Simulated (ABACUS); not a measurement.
# TiSe2 (P-3m1) in ABACUS: further runs

Runs on TiSe2. Level: PBE. Tasks: band structure, equation of state.

The COD entry that gives the cell may itself be a prediction, so a difference from it is no test against experiment.

Program: ABACUS 3.10.1. These are calculated values, not measurements. Logs are shortened: lines on timing, memory, paths and dates and some standing lists are left out, and cuts for length are marked.

**1. The crystal as given**

The structure is trigonal, space group P-3m1 (No. 164). Conventional cell: a = 3.536 Å, b = 3.536 Å, c = 6.004 Å, α = 90.00°, β = 90.00°, γ = 120.00°. Around Se (site symmetry 3m) lie 3 Ti at 2.55 Å. Ti (site symmetry -3m) has 6 Se at 2.55 Å as nearest neighbours.

**2. Band structure, PBE, spin-orbit coupling, no magnetisation**

The input, INPUT:

```
INPUT_PARAMETERS
suffix              TiSe2
calculation         nscf
basis_type          lcao
pseudo_dir          ./
orbital_dir         ./
symmetry            -1
dft_functional      pbe
ecutwfc             105.0
pseudo_rcut         10
nspin               4
nbands              84
ks_solver           genelpa
smearing_method     fd
smearing_sigma      0.00367493
scf_thr             1e-07
scf_nmax            100
mixing_type         broyden
mixing_beta         0.4
noncolin            0
lspinorb            1
init_chg            file
out_band            1
```

The input, STRU:

```
ATOMIC_SPECIES
Se 78.9710 Se.upf
Ti 47.8670 Ti.upf

NUMERICAL_ORBITAL
Se_confined-atom_7au_3s3p2d.orb
Ti_confined-atom_7au_3s2p2d1f.orb

LATTICE_CONSTANT
1.8897261246

LATTICE_VECTORS
3.5360000000 0.0000000000 0.0000000000
-1.7680000000 3.0622658278 0.0000000000
0.0000000000 0.0000000000 6.0040000000

ATOMIC_POSITIONS
Direct

Se
0.0
2
0.6666666667 0.3333333333 0.7448000000 1 1 1
0.3333333333 0.6666666667 0.2552000000 1 1 1

Ti
0.0
1
0.0000000000 0.0000000000 0.0000000000 1 1 1
```

The input, KPT:

```
K_POINTS
12
Line
0.00000000 0.00000000 0.00000000 10 // G
0.50000000 0.00000000 0.00000000 10 // M
0.33333333 0.33333333 0.00000000 10 // K
0.00000000 0.00000000 0.00000000 10 // G
0.00000000 0.00000000 0.50000000 10 // A
0.50000000 0.00000000 0.50000000 10 // L
0.33333333 0.33333333 0.50000000 10 // H
0.00000000 0.00000000 0.50000000 1 // A
0.50000000 0.00000000 0.50000000 10 // L
0.50000000 0.00000000 0.00000000 1 // M
0.33333333 0.33333333 0.00000000 10 // K
0.33333333 0.33333333 0.50000000 1 // H
```

Potentials or basis: PseudoDojo NC FR 0.4 PBE stringent, DZP LCAO (the cutoffs set its grid).

On the command line:

```
$ OMP_NUM_THREADS=1 mpirun -np 4 abacus > log
```

running log:

```text
ABACUS v3.10.1

               Atomic-orbital Based Ab-initio Computation at UStc

 ------------------------------------------------------------------------------------

 READING GENERAL INFORMATION
                           global_out_dir = OUT.TiSe2/
                           global_in_card = INPUT
                               pseudo_dir = ./
                              orbital_dir = ./
                                    DSIZE = 4
                                    GSIZE = 1

 READING UNITCELL INFORMATION
                                    ntype = 2
                  lattice constant (Bohr) = 1.88973
              lattice constant (Angstrom) = 1

 READING ATOM TYPE 1
                               atom label = Se
                      L=0, number of zeta = 3
                      L=1, number of zeta = 3
                      L=2, number of zeta = 2
             number of atom for this type = 2
               magnetization of element 1 = [ 0, 0, 0 ]

 READING ATOM TYPE 2
                               atom label = Ti
                      L=0, number of zeta = 3
                      L=1, number of zeta = 2
                      L=2, number of zeta = 2
                      L=3, number of zeta = 1
             number of atom for this type = 1
               magnetization of element 2 = [ 0, 0, 0 ]

                        TOTAL ATOM NUMBER = 3
DIRECT COORDINATES
    atom                   x                   y                   z     mag                  vx                  vy                  vz
taud_Se1            0.6666666667        0.3333333333        0.7448000000  0.0000        0.0000000000        0.0000000000        0.0000000000
taud_Se2            0.3333333333        0.6666666667        0.2552000000  0.0000        0.0000000000        0.0000000000        0.0000000000
taud_Ti1            0.0000000000        0.0000000000        0.0000000000  0.0000        0.0000000000        0.0000000000        0.0000000000

                          Volume (Bohr^3) = 438.725
                             Volume (A^3) = 65.0123

 Lattice vectors: (Cartesian coordinate: in unit of a_0)
               +3.536                  +0                  +0
               -1.768            +3.06227                  +0
                   +0                  +0              +6.004
 Reciprocal vectors: (Cartesian coordinate: in unit of 2 pi/a_0)
            +0.282805           +0.163278                  -0
                   -0           +0.326556                  -0
                   +0                  -0           +0.166556
 The esolver type has been set to : ksdft_lcao

                PAO radial cut off (Bohr) = 10

 Read in pseudopotential file is Se.upf
                     pseudopotential type = NC
          exchange-correlation functional = PBE
                 nonlocal core correction = 1
                        valence electrons = 24
                                     lmax = 2
                           number of zeta = 8
                     number of projectors = 10
                           L of projector = 0
                           L of projector = 0
[... 6 lines left out ...]
                           L of projector = 2
                           L of projector = 2
                PAO radial cut off (Bohr) = 10

 Read in pseudopotential file is Ti.upf
                     pseudopotential type = NC
          exchange-correlation functional = PBE
                 nonlocal core correction = 1
                        valence electrons = 12
                                     lmax = 2
                           number of zeta = 6
                     number of projectors = 10
                           L of projector = 0
                           L of projector = 0
[... 6 lines left out ...]
                           L of projector = 2
                           L of projector = 2
     initial pseudo atomic orbital number = 72

 SETUP THE ELECTRONS NUMBER
            electron number of element Se = 24
      total electron number of element Se = 48
[... 44 lines left out ...]
                             glayer_minus = [ 4, 4, 2 ]

Find the coordinate range of the input atom(unit:lat0).
                                  min_tau = [ -21.2, -12.2, -12 ]
                                  max_tau = [ 23, 14.3, 16.5 ]
                                BoxNumber = [ 9, 9, 5 ]

 SETUP EXTENDED REAL SPACE GRID FOR GRID INTEGRATION
                          real space grid = [ 45, 45, 75 ]
                 big cell numbers in grid = [ 9, 9, 15 ]
             meshcell numbers in big cell = [ 5, 5, 5 ]
                        extended fft grid = [ 11, 11, 10 ]
                dimension of extened grid = [ 32, 32, 36 ]
                            UnitCellTotal = 75
              Atom number in sub-FFT-grid = 3
    Local orbitals number in sub-FFT-grid = 140
                                ParaV.nnr = 149028
                                 init_chg = file
 try to read charge from file
 Read in the charge density: OUT.TiSe2//TiSe2-CHARGE-DENSITY.restart

 LCAO ALGORITHM --------------- ION=   1  ELEC=   1--------------------------------
[... levels at 93 k points of this process ...]

total magnetism (Bohr mag/cell)	-9.20884e-14	-5.37523e-14	-6.53418e-14
       absolute magnetism (Bohr mag/cell) = 6.29723e-13

 Density error is 0.00000000000
----------------------------------------------------------
     Energy           Rydberg                 eV
----------------------------------------------------------
 E_KohnSham     -1471.7321172564     -20023.9427242909
 E_KS(sigma->0) -1471.7314273115     -20023.9333371089
 E_Harris       -1471.7321172564     -20023.9427242909
 E_band         -242.8952510633      -3304.7594316010
 E_one_elec     -1253.4588586899     -17054.1826867593
 E_Hartree      582.5097008826       7925.4510722786
 E_xc           -132.8406378478      -1807.3896006842
 E_Ewald        -667.9409417115      -9087.8027347621
 E_entropy(-TS) -0.0013798898        -0.0187743639
 E_descf        0.0000000000         0.0000000000
 E_exx          0.0000000000         0.0000000000
 E_Fermi        0.7985931437         10.8654171387
----------------------------------------------------------

 charge density convergence is achieved
 final etot is -20023.942724 eV
 EFERMI = 10.865417139 eV

 STATE ENERGY(eV) AND OCCUPATIONS    NSPIN == 4
 1/93 kpoint (Cartesian) = 0.0000 0.0000 0.0000 (2002 pws)
       1       -196.962      0.0107527
       2       -196.962      0.0107527
       3       -196.962      0.0107527
       4       -196.962      0.0107527
       5       -140.423      0.0107527
       6       -140.423      0.0107527
[... 76 lines left out ...]
      83        23.1050        0.00000
      84        23.1050        0.00000

 2/93 kpoint (Cartesian) = 0.014140 0.0081639 0.0000 (2002 pws)
       1       -196.962      0.0107527
       2       -196.962      0.0107527
       3       -196.962      0.0107527
       4       -196.962      0.0107527
       5       -140.423      0.0107527
       6       -140.423      0.0107527
[... 76 lines left out ...]
      83        23.1622        0.00000
      84        23.1622        0.00000

 3/93 kpoint (Cartesian) = 0.028281 0.016328 0.0000 (1998 pws)
       1       -196.962      0.0107527
       2       -196.962      0.0107527
       3       -196.962      0.0107527
       4       -196.962      0.0107527
       5       -140.423      0.0107527
       6       -140.423      0.0107527
[... 76 lines left out ...]
      83        22.6975        0.00000
      84        22.6975        0.00000

 4/93 kpoint (Cartesian) = 0.042421 0.024492 0.0000 (2001 pws)
       1       -196.962      0.0107527
       2       -196.962      0.0107527
       3       -196.962      0.0107527
       4       -196.962      0.0107527
       5       -140.423      0.0107527
       6       -140.423      0.0107527
[... 76 lines left out ...]
      83        22.3046        0.00000
      84        22.3046        0.00000

 5/93 kpoint (Cartesian) = 0.056561 0.032656 0.0000 (1995 pws)
       1       -196.962      0.0107527
       2       -196.962      0.0107527
       3       -196.962      0.0107527
       4       -196.962      0.0107527
       5       -140.423      0.0107527
       6       -140.423      0.0107527
[... 76 lines left out ...]
      83        22.6900        0.00000
      84        22.6900        0.00000

 6/93 kpoint (Cartesian) = 0.070701 0.040819 0.0000 (1985 pws)
       1       -196.962      0.0107527
       2       -196.962      0.0107527
       3       -196.962      0.0107527
       4       -196.962      0.0107527
       5       -140.423      0.0107527
       6       -140.423      0.0107527
[... 76 lines left out ...]
      83        22.7720        0.00000
      84        22.7720        0.00000

[... levels at 87 further k points ...]

 --------------------------------------------
 !FINAL_ETOT_IS -20023.94272429090 eV
 --------------------------------------------

 Output bands in file: OUT.TiSe2/BANDS_1.dat
```

Run time: 2.4 s. Hardware: 4 MPI ranks of Intel Xeon Platinum 8488C (Sapphire Rapids), shared host; peak memory 0.64 GiB.

Levels at the corners of the path, in eV from the Fermi level:
```tsv
point	band 57	band 58	band 59	band 60	band 61	band 62	band 63	band 64
Γ	0.46	0.46	0.46	0.46	0.47	0.47	0.61	0.61
M	-2.29	-2.29	-1.40	-1.40	0.10	0.10	1.36	1.36
K	-2.57	-2.57	-2.37	-2.37	1.10	1.10	1.60	1.60
Γ	0.46	0.46	0.46	0.46	0.47	0.47	0.61	0.61
A	0.08	0.08	0.39	0.39	0.45	0.45	0.45	0.45
L	-1.29	-1.29	-0.95	-0.95	-0.15	-0.15	1.36	1.36
H	-2.10	-2.10	-2.07	-2.07	1.12	1.12	1.25	1.25
A	0.08	0.08	0.39	0.39	0.45	0.45	0.45	0.45
L	-1.29	-1.29	-0.95	-0.95	-0.15	-0.15	1.36	1.36
M	-2.29	-2.29	-1.40	-1.40	0.10	0.10	1.36	1.36
K	-2.57	-2.57	-2.37	-2.37	1.10	1.10	1.60	1.60
H	-2.10	-2.10	-2.07	-2.07	1.12	1.12	1.25	1.25
```

Caveat: the atomic orbitals were generated for these runs and aren't a published set; the density is read from an earlier self-consistent run, whose mesh may be coarse; this functional lacks dispersion, which binds the layers, so the pressure and a relaxed spacing across them are unreliable; the basis of atomic orbitals isn't converged, which shifts pressures, moduli and gaps.

**3. Equation of state, PBE, spin-orbit coupling, no magnetisation, 20.37 Å³/atom (volume scaled by 0.94)**

The input, run_abacus.py:

```python
"""ABACUS run from a structure file: ASE reads it, the script writes STRU, KPT and INPUT."""
import re
import subprocess
from ase.io import read
from ase.units import Bohr

atoms = read("POSCAR")
atoms = atoms[(-atoms.numbers).argsort(kind="stable")]  # ABACUS lists atoms element by element
pseudo = {'Se': 'Se.upf', 'Ti': 'Ti.upf'}
orbital = {'Se': 'Se_confined-atom_7au_3s3p2d.orb', 'Ti': 'Ti_confined-atom_7au_3s2p2d1f.orb'}
magmoms = None
kmesh = [6, 6, 3]
params = {
    'suffix': 'TiSe2',
    'calculation': 'scf',
    'basis_type': 'lcao',
    'pseudo_dir': './',
    'orbital_dir': './',
    'symmetry': 0,
    'dft_functional': 'pbe',
    'ecutwfc': 105,
    'pseudo_rcut': 10,
    'nspin': 4,
    'nbands': 72,
    'ks_solver': 'genelpa',
    'smearing_method': 'fd',
    'smearing_sigma': 0.00367493,
    'scf_thr': 1e-07,
    'scf_nmax': 100,
    'mixing_type': 'broyden',
    'mixing_beta': 0.4,
    'cal_force': 1,
    'cal_stress': 1,
    'noncolin': 0,
    'lspinorb': 1,
    'out_mul': 1,
}

symbols = atoms.get_chemical_symbols()
elements = list(dict.fromkeys(symbols))
lines = ["ATOMIC_SPECIES"] + [f"{e} {atoms.get_masses()[symbols.index(e)]:.4f} {pseudo[e]}" for e in elements]
if orbital:
    lines += ["", "NUMERICAL_ORBITAL"] + [orbital[e] for e in elements]
lines += ["", "LATTICE_CONSTANT", f"{1 / Bohr:.10f}", "", "LATTICE_VECTORS"]
lines += [" ".join(f"{x:.10f}" for x in v) for v in atoms.cell]
lines += ["", "ATOMIC_POSITIONS", "Direct"]
for e in elements:
    lines += ["", e, "0.0", str(symbols.count(e))]
    for i, p in enumerate(atoms.get_scaled_positions(wrap=False)):
        if symbols[i] == e:
            mag = "" if magmoms is None else " mag " + " ".join(str(x) for x in (magmoms[i] if isinstance(magmoms[i], list) else [magmoms[i]]))
            lines.append(" ".join(f"{x:.10f}" for x in p) + " 1 1 1" + mag)
open("STRU", "w").write("\n".join(lines) + "\n")
open("KPT", "w").write("K_POINTS\n0\nGamma\n%d %d %d 0 0 0\n" % tuple(kmesh))
open("INPUT", "w").write("INPUT_PARAMETERS\n" + "".join(f"{k:<20s}{v}\n" for k, v in params.items()))

done = subprocess.run(['mpirun', '-np', '4', 'abacus'])
if done.returncode:
    raise SystemExit(done.returncode)
log = open("OUT.TiSe2/running_scf.log").read()
print("final energy (eV):", re.findall(r"FINAL_ETOT_IS (\S+)", log))
```

The input, POSCAR:

```
TiSe2
1.0
    3.4638164804      0.0000000000      0.0000000000
   -1.7319082402      2.9997530661      0.0000000000
    0.0000000000      0.0000000000      5.8814349967
Se Ti
2 1
Direct
    0.6666666667      0.3333333333      0.7448000000
    0.3333333333      0.6666666667      0.2552000000
    0.0000000000      0.0000000000      0.0000000000
```

Potentials or basis: PseudoDojo NC FR 0.4 PBE stringent, DZP LCAO (the cutoffs set its grid).

On the command line:

```
$ OMP_NUM_THREADS=1 python run_abacus.py > log
```

It took 30 s on 4 MPI ranks of Intel Xeon Platinum 8488C (Sapphire Rapids), shared host; peak memory 0.96 GiB.

The run converged. Its results:

- Free energy: -20024.5771 eV
- Pressure: 8.9 GPa
- Largest force: 0.918 eV/Å
- Band gap on the k mesh: none (metal or under the smearing width)
- Mulliken charges: Se -0.15; Ti +0.30 e

Caveat: the atomic orbitals were generated for these runs and aren't a published set; Mulliken charges move with the basis; this functional lacks dispersion, which binds the layers, so the pressure and a relaxed spacing across them are unreliable; the basis of atomic orbitals isn't converged, which shifts pressures, moduli and gaps.

**4. Equation of state, PBE, spin-orbit coupling, no magnetisation, 21.24 Å³/atom (volume scaled by 0.98)**

run_abacus.py is that of step 3.

The input, POSCAR:

```
TiSe2
1.0
    3.5122677413      0.0000000000      0.0000000000
   -1.7561338707      3.0417130889      0.0000000000
    0.0000000000      0.0000000000      5.9637034838
Se Ti
2 1
Direct
    0.6666666667      0.3333333333      0.7448000000
    0.3333333333      0.6666666667      0.2552000000
    0.0000000000      0.0000000000      0.0000000000
```

On the command line:

```
$ OMP_NUM_THREADS=1 python run_abacus.py > log
```

Run time: 31 s. Hardware: 4 MPI ranks of Intel Xeon Platinum 8488C (Sapphire Rapids), shared host; peak memory 0.96 GiB.

The run converged. Its results:

```
Free energy            : -20024.6837 eV
Pressure               : 4.6 GPa
Largest force          : 0.441 eV/Å
Band gap on the k mesh : none (metal or under the smearing width)
Mulliken charges       : Se -0.17; Ti +0.34 e
```

Caveat: the atomic orbitals were generated for these runs and aren't a published set; Mulliken charges move with the basis; this functional lacks dispersion, which binds the layers, so the pressure and a relaxed spacing across them are unreliable; the basis of atomic orbitals isn't converged, which shifts pressures, moduli and gaps.

**5. Equation of state, PBE, spin-orbit coupling, no magnetisation, 22.10 Å³/atom (volume scaled by 1.02)**

run_abacus.py is that of step 4.

The input, POSCAR:

```
TiSe2
1.0
    3.5594179010      0.0000000000      0.0000000000
   -1.7797089505      3.0825463250      0.0000000000
    0.0000000000      0.0000000000      6.0437627482
Se Ti
2 1
Direct
    0.6666666667      0.3333333333      0.7448000000
    0.3333333333      0.6666666667      0.2552000000
    0.0000000000      0.0000000000      0.0000000000
```

On the command line:

```
$ OMP_NUM_THREADS=1 python run_abacus.py > log
```

Run time: 30 s. Hardware: 4 MPI ranks of Intel Xeon Platinum 8488C (Sapphire Rapids), shared host; peak memory 0.96 GiB.

Results (log left out):

- Free energy: -20024.7256 eV
- Pressure: 1.0 GPa
- Largest force: 0.027 eV/Å
- Band gap on the k mesh: none (metal or under the smearing width)
- Mulliken charges: Se -0.19; Ti +0.37 e

Caveat: the atomic orbitals were generated for these runs and aren't a published set; Mulliken charges move with the basis; this functional lacks dispersion, which binds the layers, so the pressure and a relaxed spacing across them are unreliable; the basis of atomic orbitals isn't converged, which shifts pressures, moduli and gaps.

**6. Equation of state, PBE, spin-orbit coupling, no magnetisation, 22.97 Å³/atom (volume scaled by 1.06)**

run_abacus.py is that of step 5.

The input, POSCAR:

```
TiSe2
1.0
    3.6053509401      0.0000000000      0.0000000000
   -1.8026754700      3.1223255037      0.0000000000
    0.0000000000      0.0000000000      6.1217553858
Se Ti
2 1
Direct
    0.6666666667      0.3333333333      0.7448000000
    0.3333333333      0.6666666667      0.2552000000
    0.0000000000      0.0000000000      0.0000000000
```

Potentials or basis: PseudoDojo NC FR 0.4 PBE stringent, DZP LCAO (the cutoffs set its grid).

On the command line:

```
$ OMP_NUM_THREADS=1 python run_abacus.py > log
```

Run time: 29 s. Hardware: 4 MPI ranks of Intel Xeon Platinum 8488C (Sapphire Rapids), shared host; peak memory 0.96 GiB.

It converged, with:

```yaml
Free_energy: -20024.7149 eV
Pressure: -1.9 GPa
Largest_force: 0.333 eV/Å
Band_gap_on_the_k_mesh: none (metal or under the smearing width)
Mulliken_charges: Se -0.21; Ti +0.41 e
```

Caveat: the atomic orbitals were generated for these runs and aren't a published set; Mulliken charges move with the basis; this functional lacks dispersion, which binds the layers, so the pressure and a relaxed spacing across them are unreliable; the basis of atomic orbitals isn't converged, which shifts pressures, moduli and gaps.

**7. Equation of state, PBE, spin-orbit coupling, no magnetisation**

Potentials or basis: PseudoDojo NC FR 0.4 PBE stringent, DZP LCAO (the cutoffs set its grid).

No new run: the results of the series are fitted here.

Results:

```
Equilibrium volume                        : 22.34 Å³/atom
Bulk modulus at fixed shape and positions : 79 GPa
Pressure derivative of the bulk modulus   : 4.2 (rough: it moves with the points fitted)
```

Energy against volume, from the lowest point:
| volume (Å³/atom) | energy (meV/atom) |
| --- | --- |
| 20.371 | 49.49 |
| 21.237 | 13.99 |
| 22.104 | 0.00 |
| 22.971 | 3.58 |

Caveat: the atomic orbitals were generated for these runs and aren't a published set; the cell was scaled at fixed shape and fractional positions, which overstates the stiffness of a crystal with free parameters, most of all of layers and chains; this functional lacks dispersion, which binds the layers, so the pressure and a relaxed spacing across them are unreliable; the basis of atomic orbitals isn't converged, which shifts pressures, moduli and gaps.
